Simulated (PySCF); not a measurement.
**C4H6 (SMILES C1C2CC12) at BLYP/cc-pVDZ**

We compute the energy of C4H6. Input form: a Python script.

The calculation is run with PySCF 2.14.0.

2 further runs of the same task are left out: 2 set aside as unsound or not needed.

**Experimental background.**

From NIST CCCBDB, for the gas: dipole moment 0.68 D.

The runs below are set against these values where they give the same quantity.

## Step 1: Starting point

C4H6 has 10 atoms, charge 0, and is taken as a singlet. As SMILES, `C1C2CC12`. The shape is that of a PBE0-D4/def2-TZVP optimisation.

Bond lengths: C1–C2 1.489 Å, C2–C3 1.489 Å, C1–C4 1.489 Å, C2–C4 1.478 Å, C3–C4 1.489 Å, C1–H5 1.086 Å, C1–H6 1.091 Å, C2–H7 1.078 Å, C3–H8 1.091 Å, C3–H9 1.086 Å, C4–H10 1.078 Å. Some angles: C1–C2–C3 98.3°, C1–C2–C4 60.3°, C3–C2–C4 60.3°, C2–C1–C4 59.5°, C2–C3–C4 59.5°, C1–C4–C2 60.3°, C1–C4–C3 98.3°, C2–C4–C3 60.3°, C1–C2–H7 130.1°, C3–C2–H7 130.1°.

## Step 2: A single-point energy at BLYP/cc-pVDZ

Input file mol.xyz:

```xyz
10

C     -0.500360     0.926240    -0.506260
C     -0.480080    -0.553570    -0.339790
C      0.234320    -0.614330     0.965540
C      0.762290     0.222750    -0.147350
H     -0.581140     1.306650    -1.520300
H     -0.999060     1.537560     0.247130
H     -0.700790    -1.335320    -1.047900
H     -0.206710    -0.123920     1.834450
H      0.771970    -1.530770     1.190450
H      1.699560     0.164700    -0.675970
```

Input file calc.py:

```python
from pyscf import gto, dft

system = gto.M(
    atom='mol.xyz',
    max_memory=1860,
    basis='cc-pvdz',
    charge=0,
    verbose=4,
)

mf = dft.RKS(system, xc='blyp')
mf.grids.level = 5
mf.conv_tol = 1e-10
mf.kernel()
if not mf.converged:
    mf = mf.newton().run(mf.mo_coeff, mf.mo_occ)

e_tot = mf.e_tot
print('E = %.10f Eh' % e_tot)
```

Command:

```sh
$ OMP_NUM_THREADS=1 python calc.py
```

Log:

```text
PySCF version 2.14.0

[... 78 lines left out ...]
converged SCF energy = -155.856632696452
E = -155.8566326965 Eh
```

Wall time 15 s (1 thread of Arm Neoverse V2, shared host); peak memory 0.42 GiB.

## Step 3: What came out

Level: BLYP/cc-pVDZ.

| quantity | value |
| --- | --- |
| total energy | -155.85663 Eh |
| dipole moment | 0.72 D |
| HOMO energy | -5.54 eV |
| LUMO energy | 1.35 eV |
| HOMO–LUMO gap | 6.89 eV |

In words: The measured dipole moment is 0.68 D (NIST CCCBDB); the computed value is 0.04 D (6 %) too high.
